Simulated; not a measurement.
Crystal: BaHCl.

```
Ba Cl H
1.0
     4.40800    0.00000    0.00000
     0.00000    4.40800    0.00000
     0.00000    0.00000    7.20200
Ba Cl H
2 2 2
Direct
  0.50000 0.00000 0.78500
  0.00000 0.50000 0.21500
  0.50000 0.00000 0.35000
  0.00000 0.50000 0.65000
  0.50000 0.50000 0.00000
  0.00000 0.00000 0.00000
```

Program: an electronic-structure code. Alike in all runs: task band structure; potentials or basis built-in PAW; no spin polarisation; cell as given.

Question: Order these runs on this cell by their band gap on the k mesh, lowest first.
A. level HSE06; k mesh 4 × 4 × 4; cutoff (eV) 420; smearing fixed; level hse06; run kind scf
B. level PBEsol; k mesh 6 × 6 × 4; cutoff (eV) 420; smearing fermi-dirac 0.05 eV; points for each segment of the path 14
C. level PBE0; k mesh 4 × 4 × 4; cutoff (eV) 420; smearing fixed; level pbe0; run kind scf
D. level r2SCAN; k mesh 6 × 6 × 4; cutoff (eV) 500; smearing fixed; level r2scan; run kind scf

Answer: B (3.11 eV), D (3.65 eV), A (4.38 eV), C (5.11 eV).

Caveats: spin-orbit coupling is left out, which moves the levels of the heavy elements.

A k mesh can miss the band edges.

Not every run made on this cell is shown here.

Run times: 4 timed runs behind this (inputs of 6 atoms) took 6.5 to 36 s of wall time each, on 2 threads of AMD EPYC 7R13 (Zen 3) or Arm Neoverse V1, plus one NVIDIA H100 GPU for 2 of the runs. The hosts were shared, so the times are rough. The program was a development build.
